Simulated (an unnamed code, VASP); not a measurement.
MgSb: VASP beside the unnamed code

```xyz
2
Lattice="3.6964 0.0000 0.0000 -1.8482 3.2012 0.0000 0.0000 0.0000 4.3381" Properties=species:S:1:pos:R:3 pbc="T T T"
Sb    1.8482    1.0671    2.1690
Mg    0.0000    0.0000    0.0000
```

The cell comes from a database or a generator and needn't be the stable form of this composition.

Alike in both runs: task single point; functional PBE; k mesh 8 × 8 × 6; occupations fermi-dirac, width 0.05 eV; no spin polarisation.

```csv
,VASP,unnamed code
version,VASP 6.6.1,unnamed code
potentials or method,"VASP PAW PBE potentials, release 64 (Sb, Mg)",unnamed-code PAW
plane-wave cutoff (eV),520,420
valence electrons in the cell,7,25
```

```tsv
	VASP	unnamed code	unnamed code less VASP
gap on the k mesh at the Fermi level (eV)	none	none	-
pressure (GPa)	-0.2	-0.2	+0.03
largest component of the traceless stress (GPa)	0.08	0.09	+0.008
```

A gap of «none» marks a metal or a gap that the smearing closes. The two sets of potentials don't hold the same shells in valence.

Spin-orbit coupling is left out, which matters for the levels of Sb.

How long it took:

- unnamed code: 2.3 s of wall time on 2 threads of an Arm Neoverse V1, started by `dft run input.yaml --threads 2 --pin off --max-ram 5120MiB --backend cpu --events-out ev --progress --plain --runs-dir out`.

Each time is that of a single run on a shared host, so it is rough. A run may also have computed things that aren't shown. The unnamed code was a development build.
